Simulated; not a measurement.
Runs of the program on CaF2. It takes space group P4/mmm (No. 123, tetragonal). Conventional cell: a = 3.750 Å, b = 3.750 Å, c = 3.023 Å, α = 90.00°, β = 90.00°, γ = 90.00°. Ca (site symmetry 4/mmm) is surrounded by 8 F at 2.41 Å. Around F (site symmetry mmm) lie 4 Ca at 2.41 Å and 4 F at 2.65 Å. The cell comes from a database or a generator and needn't be the stable form of this composition.

```csv
level,cutoff (eV),gap on the mesh (eV),pressure (GPa)
HSE06,420,7.48,(c)
r2SCAN0,500,(a),-4.3
HSEsol,420,7.39,-4.9
r2SCAN50,500,(b),-5.2
HF,420,17.51,0.0
```

Alike in all rows: task band structure; potentials or basis built-in PAW; no spin polarisation; cell as given; k mesh 4 × 4 × 5; smearing fermi-dirac 0.05 eV.

Problem. Estimate the missing entries.

Solution. (a) 8.68; (b) 11.54; (c) -2.1.

Caveats: the PAW data sets come from PBE, with cores solved anew for the run's functional, which leaves a small shift of forces and pressure; the thresholds are loose for stress.

Cost: 5 timed runs behind this (inputs of 3 atoms) needed 17 to 32 s of wall time each (median 24 s), on one NVIDIA H100 GPU, with 2 threads of AMD EPYC 7R13 (Zen 3). The hosts were shared, so the times are rough. The program was a development build.
